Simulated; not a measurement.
# LaBr: the cost of one run

Computed with an electronic-structure code (DFT PBE + D4, scalar-relativistic, plane waves, PAW, unless a step's input says otherwise).

2 further runs of the same task are left out: 2 set aside as unsound or not needed.

### Step 1. The structure to begin with

The structure is trigonal, space group R-3m (No. 166). Conventional cell: a = 4.110 Å, b = 4.110 Å, c = 32.254 Å, α = 90.00°, β = 90.00°, γ = 120.00°. Br (site symmetry 3m) has 3 La at 3.07 Å as nearest neighbours. La (site symmetry 3m) has 3 Br at 3.07 Å as nearest neighbours.

Coordinates:

```
Br La
1.0
     2.05481    1.18634   10.75120
    -2.05481    1.18634   10.75120
     0.00000   -2.37269   10.75120
Br La
2 2
Cartesian
  0.0000 0.0000 19.5628
  0.0000 0.0000 12.6908
  0.0000 0.0000 28.3615
  0.0000 0.0000 3.8921
```

An earlier run at PBE left this cell at 39.312 Å³/atom and 0.01 GPa (6×6×6 mesh), metallic.

### Step 2. At the given cell

File input.yaml:

```yaml
crystal:
  lattice:
    - [2.0548064534, 1.186343059, 10.7512035496]
    - [-2.0548064534, 1.186343059, 10.7512035496]
    - [0.0, -2.372686118, 10.7512035496]
  atoms:
    - { symbol: Br, position: [0.6065316197, 0.6065316197, 0.6065316197] }
    - { symbol: Br, position: [0.3934683803, 0.3934683803, 0.3934683803] }
    - { symbol: La, position: [0.8793284283, 0.8793284283, 0.8793284283] }
    - { symbol: La, position: [0.1206715717, 0.1206715717, 0.1206715717] }
basis:
  ecutwfc: 420
  ecutrho_ratio: 4
kpoints:
  mp_grid: { grid: [6, 6, 6] }
hamiltonian:
  xc: pbe
  dispersion: d4
scf:
  occupations: { method: gaussian, width: 0.05 }
output:
  forces: true
  stress: true
  eigenvalues: true
relax:
  f_tol: 0.02
  max_steps: 40
  cell: { stress_tol: 0.2, fix: [volume] }
```

Command:

```bash
> dft run input.yaml --threads 4 --pin off --max-ram 6144MiB --backend cpu --events-out ev --progress --plain --runs-dir out
```

What time and memory should one allow on 4 threads of Intel Xeon at 2.50GHz (Skylake/Cascade Lake), shared host?

About 21 s, with a peak of 0.55 GiB.
